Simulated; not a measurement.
Crystal: MgZn2O3.

```
Zn Mg O
1.0
     3.05260    0.00000    0.00000
    -1.52630    2.64363    0.00000
     0.00000    0.00000    7.45204
Zn Mg O
2 1 3
Direct
  0.66667 0.33333 0.33158
  0.33333 0.66667 0.66842
  0.00000 0.00000 0.00000
  0.00000 0.00000 0.50000
  0.66667 0.33333 0.83930
  0.33333 0.66667 0.16070
```

The cell comes from a database or a generator and needn't be the stable form of this composition.

- Program: an electronic-structure code
- Task: single point
- Functional: PBE
- Potentials or basis: built-in PAW
- Cutoff: 420 eV (not typed: the program's choice for these potentials)
- k mesh: 10 × 10 × 4
- Occupations: fermi-dirac, width 0.05 eV
- Spin: no spin polarisation

On this cell: pressure -0.8 GPa; largest force 0.020 eV/Å; band gap on the k mesh 1.72 eV, direct.

The same run follows on a disturbed copy (atoms moved at random, drawn with an rms of 0.05 Å):

```
Zn Mg O
1.0
     3.05260    0.00000    0.00000
    -1.52630    2.64363    0.00000
     0.00000    0.00000    7.45204
Zn Mg O
2 1 3
Direct
  0.67431 0.33616 0.33679
  0.33101 0.66574 0.67214
  0.99718 0.98366 0.99578
  0.02312 0.02708 0.50267
  0.66984 0.33426 0.83058
  0.33515 0.67450 0.16527
```

Problem. What does the disturbed cell give?

Solution. The energy moves by +12.0 meV/atom; pressure -0.1 GPa; largest force 0.817 eV/Å; band gap on the k mesh 1.66 eV, direct.

Forces in eV/Å, atoms in the order of the input:
```
Zn  -0.015  0.050 -0.199
Zn   0.058  0.086 -0.593
Mg  -0.067  0.220  0.605
O   -0.032 -0.144 -0.021
O   -0.016 -0.098  0.811
O    0.071 -0.114 -0.603
```

Stress tensor (GPa, compression positive):
```
 0.24 -0.01  0.07
-0.01  0.21  0.04
 0.07  0.04 -0.61
```

Cost: of two timed runs behind this (PBE single point; inputs of 6 atoms), the shorter took 1.5 s of wall time and the longer 12 s, on 2 threads of AMD EPYC 9B14 (Zen 4). Launch command: `dft run input.yaml --threads 2 --pin off --max-ram 5120MiB --backend cpu --events-out ev --progress --plain --runs-dir out`. The hosts were shared, and the program was a development build.
